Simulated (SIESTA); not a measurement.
## CSO under changes of volume

One of the cells (25.860 Å³/atom); the others are scaled copies at fixed shape and fractional positions:

```
S O C
1.0
     3.31580    1.91438    2.03692
    -3.31580    1.91438    2.03692
     0.00000   -3.82876    2.03692
S O C
1 1 1
Cartesian
  0.0000 0.0000 3.3059
  0.0000 0.0000 6.0588
  0.0000 0.0000 4.8746
```

The cell comes from a database or a generator and needn't be the stable form of this composition.

```yaml
Program: SIESTA 5.4.2
Functional: PBE
Potentials_or_basis: PseudoDojo 0.4 standard (PBE files)
Basis: DZP (energy shift 0.002 Ry)
Grid_cutoff: 800 Ry
Energy_shift: 0.002 Ry
k_mesh: 7 × 7 × 7
Occupations: fermi-dirac, width 0.05 eV
Spin: no spin polarisation
```

| volume (Å³/atom) | energy over the lowest point (meV/atom) | pressure (GPa) | gap on the mesh (eV) | largest force (eV/Å) |
| --- | --- | --- | --- | --- |
| 23.831 | 60.67 | 7.9 | 5.13 | 4.550 |
| 24.338 | 38.48 | 6.1 | 5.07 | 3.561 |
| 24.845 | ? | ? | ? | ? |
| 25.860 | 2.98 | 1.6 | 4.89 | 1.191 |
| 26.367 | 0.00 | 0.3 | 4.84 | 0.641 |
| 26.874 | 0.77 | -0.8 | 4.78 | 0.632 |

Task: What does the run at 24.845 Å³/atom give?

Result: Energy over the lowest point 21.79 meV/atom; pressure 4.5 GPa; gap on the mesh 5.01 eV; largest force 2.638 eV/Å.

Worked out: A Birch-Murnaghan fit of order 3 (a polynomial in V^(-2/3)) to the other rows has its minimum at 26.51 Å³/atom with B0 = V·E''(V) = 60 GPa and B' = 3.9 at fixed shape and positions, which overstates the stiffness. It gives 21.80 meV/atom at 24.845 Å³/atom, against the run's 21.79, and -dE/dV = 4.5 GPa, against 4.5. A straight line through the other rows of the gap, of slope -2.91 eV per unit of ln V, gives 5.01 eV, against the run's 5.01.

Energies are extrapolated to zero smearing.

Caveats: an odd mesh through Γ misses points on the zone boundary, where band edges often lie; the basis of atomic orbitals isn't converged, which shifts pressures, moduli and gaps; forces of over 1 eV/Å show positions far from the minimum, so gaps and moduli don't describe the material at rest (some runs).

Cost: 6 timed runs behind this (PBE single point; inputs of 3 atoms) took 24 to 29 s of wall time each (median 25 s), on one thread of Arm Neoverse V2. Launch command of the longest: `siesta CSO.fdf > CSO.out 2>&1`. The hosts were shared with other jobs, which can slow a run.
